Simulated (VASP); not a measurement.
The system is LiTaO3.

```
Li Ta O
1.0
     2.57700    1.48783    4.59433
    -2.57700    1.48783    4.59433
     0.00000   -2.97566    4.59433
Li Ta O
2 2 6
Direct
  0.71920 0.71920 0.71920
  0.21920 0.21920 0.21920
  0.99910 0.99910 0.99910
  0.49910 0.49910 0.49910
  0.27357 0.63630 0.88073
  0.63630 0.88073 0.27357
  0.88073 0.27357 0.63630
  0.38073 0.13630 0.77357
  0.77357 0.38073 0.13630
  0.13630 0.77357 0.38073
```

```yaml
Program: VASP 6.6.1
Task: relaxation of cell and atoms
Functional: LDA
Potentials_or_basis: VASP PAW LDA potentials, release 64 (Li_sv, Ta_pv, O)
Cutoff: 600 eV
k_mesh: 6 × 6 × 6
Occupations: gaussian, width 0.02 eV
Spin: no spin polarisation
```

At the start: pressure -5.0 GPa; volume 10.57 Å³/atom.

Question: Where does the relaxation end?

Answer: Over 37 steps the energy falls by 7.2 meV/atom and the volume is 10.17 Å³/atom (-3.8 %); space group R3c (No. 161, to 0.05 Å).

The path:
```
step  energy change (eV)  largest force (eV/Å)  pressure (GPa)  volume (Å³)
   1              0.0000                0.2632           -4.97       105.69
   2              0.0057                0.5308            6.56       100.75
   3             -0.0412                0.3055            0.34       103.26
   4             -0.0573                0.1502            0.09       102.73
   5             -0.0576                0.1618            0.09       102.64
   6             -0.0637                0.1008           -0.44       102.60
   7             -0.0674                0.0479           -1.16       102.55
   8             -0.0703                0.0434            0.04       101.94
   9             -0.0703                0.0488            0.13       101.89
  10             -0.0709                0.0370            0.11       101.83
  11              1.0889                0.1108            0.75       101.66
  12             -0.0715                0.0318           -0.05       101.68
  13             -0.0715                0.0315           -0.05       101.68
  14             -0.0715                0.0316           -0.02       101.68
  15             -0.0715                0.0312            0.02       101.67
  16             -0.0715                0.0313            0.04       101.67
  17             -0.0716                0.0306            0.04       101.67
  18             -0.0716                0.0312            0.01       101.68
  19             -0.0716                0.0307           -0.04       101.69
  20             -0.0717                0.0288           -0.14       101.73
  21             -0.0718                0.0257           -0.33       101.79
  22             -0.0718                0.0250           -0.33       101.79
  23             -0.0719                0.0240           -0.30       101.78
  24             -0.0721                0.0216           -0.23       101.76
  25             -0.0722                0.0196           -0.11       101.71
  26             -0.0722                0.0498            0.12       101.62
  27             -0.0723                0.0321           -0.01       101.67
  28             -0.0723                0.0275            0.00       101.66
  29             -0.0724                0.0154            0.05       101.64
  30             -0.0724                0.0200            0.14       101.59
  31             -0.0724                0.0068            0.08       101.62
  32             -0.0724                0.0085            0.01       101.65
  33             -0.0725                0.0096           -0.02       101.67
  34             -0.0725                0.0118           -0.09       101.69
  35             -0.0725                0.0105           -0.05       101.68
  36             -0.0725                0.0058           -0.03       101.68
  37             -0.0725                0.0020           -0.01       101.68
```

Final structure:
```xyz
10
Lattice="2.5378 1.4652 4.5578 -2.5378 1.4652 4.5578 0.0000 -2.9304 4.5578" Properties=species:S:1:pos:R:3 pbc="T T T"
Li    0.0000    0.0000    9.7971
Li    0.0000    0.0000    2.9605
Ta    0.0000    0.0000    0.0131
Ta    0.0000    0.0000    6.8497
O    -0.8948   -1.2765    8.1649
O    -0.6581    1.4132    8.1649
O     1.5529   -0.1367    8.1649
O     0.6581   -1.5172    5.8860
O     0.9849    1.3285    5.8860
O    -1.6430    0.1887    5.8860
```

Caveat: the cutoff is under 1.25 times the usual one of these potentials, so pressure, stress and relaxed cells hold a basis-set (Pulay) error.

Cost: the LDA cell relaxation behind this (10 atoms in its input) took 59 min of wall time on one MPI rank of Intel Xeon 6975P-C (Granite Rapids). Launch command: `mpirun -np 1 vasp_std > vasp.out`. The host was shared with other jobs.
